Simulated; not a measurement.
# Relativity in NbIr

```yaml
crystal:
  lattice:
    - [2.84800, 0.00000, 0.00000]
    - [0.00000, 2.84800, 0.00000]
    - [0.00000, 0.00000, 3.86300]
  atoms:
    - { symbol: Nb, position: [0.50000, 0.50000, 0.50000] }
    - { symbol: Ir, position: [0.00000, 0.00000, 0.00000] }
```

Atom numbers follow the list: Nb1, Ir2.

Conventional cell: a = 2.848 Å, b = 2.848 Å, c = 3.863 Å, α = 90.00°, β = 90.00°, γ = 90.00°. Around Nb (atom 1) lie 8 Ir at 2.79 Å and 4 Nb at 2.85 Å. Around Ir (atom 2) lie 8 Nb at 2.79 Å and 4 Ir at 2.85 Å.

The cell comes from COD entry 2310164, which wasn't checked; take it as a given geometry.

One fixed cell is solved with PBE by full-potential LAPW under different relativistic treatments. Pressure is positive in compression.

No spin–orbit coupling, which matters for the heavy atoms here.

Numerical set-up: a Γ-centred 14×14×11 k mesh, Fermi–Dirac smearing of 0.08 eV, basis error target 0.25 meV/atom, no spin polarisation.

Problem. Order the settings by the pressure that they give at this fixed cell, lowest first.
A. non-relativistic
B. scalar-relativistic

Solution. B (6.77 GPa), A (22.6 GPa).

```tsv
setting	P (GPa)	lowest level at Γ above −25 eV, from the valence-band top or, without a gap, the Fermi level (eV)
scalar-relativistic	6.77	-8.49
non-relativistic	22.60	-6.51
```

Timing: of two timed runs behind this (inputs of 2 atoms), the shorter took 2.2 min of wall time and the longer 2.4 min, on one thread of Arm Neoverse V1 or Intel Xeon Platinum 8488C (Sapphire Rapids). Launch command: `dft run input.yaml --threads 1 --pin off --max-ram 2048MiB --backend cpu --events-out ev --progress --plain --runs-dir out`. The hosts were shared with other jobs. The program was a development build.
